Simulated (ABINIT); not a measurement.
The system is AgAu.

```
CELL_PARAMETERS angstrom
1.45759 0.84154 4.73064
-1.45759 0.84154 4.73064
0.00000 -1.68308 4.73064
ATOMIC_POSITIONS crystal
Au 0.50000 0.50000 0.50000
Ag 0.00000 0.00000 0.00000
```

The cell comes from a database or a generator and needn't be the stable form of this composition.

- Program: ABINIT 10.8.3 (patched build)
- Task: relaxation of cell and atoms
- Functional: LDA
- Potentials or basis: JTH PAW LDA v2.0
- Cutoff: 544 eV
- k mesh: 11 × 11 × 11
- Occupations: fermi-dirac, width 0.05 eV
- Spin: no spin polarisation

At the start: pressure -9.1 GPa; volume 17.41 Å³/atom.

Where does the relaxation end?

Over 6 steps the energy falls by 35.3 meV/atom and the volume is 16.30 Å³/atom (-6.4 %); space group R-3m (No. 166, to 0.05 Å).

The path:
| step | energy change (eV) | largest force (eV/Å) | pressure (GPa) | volume (Å³) |
| --- | --- | --- | --- | --- |
| 1 | 0.0000 | 0.0000 | -9.14 | 34.82 |
| 2 | -0.0456 | 0.0000 | -5.71 | 33.85 |
| 3 | -0.0693 | 0.0000 | 1.08 | 32.38 |
| 4 | -0.0701 | 0.0000 | -0.02 | 32.59 |
| 5 | -0.0702 | 0.0000 | -0.04 | 32.60 |
| 6 | -0.0705 | 0.0000 | 0.00 | 32.59 |

Final structure:
```
CELL_PARAMETERS angstrom
1.41928 0.81942 4.67112
-1.41928 0.81942 4.67112
0.00000 -1.63884 4.67112
ATOMIC_POSITIONS crystal
Au 0.50000 0.50000 0.50000
Ag 0.00000 0.00000 0.00000
```

Timing: the LDA cell relaxation behind this (2 atoms in its input) took 24 min (wall time) on one thread of Arm Neoverse V1. Command: `abinit run.abi > log 2>&1`. The host was shared with other jobs.
